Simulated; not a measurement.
The system is Ti2C.

```
Ti C
1.0
     1.54070    0.88952    4.81377
    -1.54070    0.88952    4.81377
     0.00000   -1.77905    4.81377
Ti C
2 1
Direct
  0.75450 0.75450 0.75450
  0.24550 0.24550 0.24550
  0.50000 0.50000 0.50000
```

The cell comes from a database or a generator and needn't be the stable form of this composition.

Base run:

```yaml
Program: an electronic-structure code
Functional: r2SCAN
Potentials_or_basis: all-electron LAPW, scalar-relativistic
Cutoff: 297 eV
Density_cutoff: 1190 eV
Basis_error_allowed: 0.002 eV/atom
k_mesh: 10 × 10 × 10
Occupations: fermi-dirac, width 0.05 eV
Spin: no spin polarisation
```

Its results: pressure -0.5 GPa; largest force 0.077 eV/Å.

The run is repeated on the same cell with these changes: functional from r2SCAN to LDA. What comes out?

Pressure -9.2 GPa; largest force 0.369 eV/Å.

Not every run made on this cell is shown here.

Wall-clock times with 3 atoms in the input: LDA band structure, 25 s; r2SCAN band structure, 26 s. They ran on 2 threads of Arm Neoverse V1. This isn't a like-for-like benchmark. The hosts were shared with other jobs. The program was a development build.
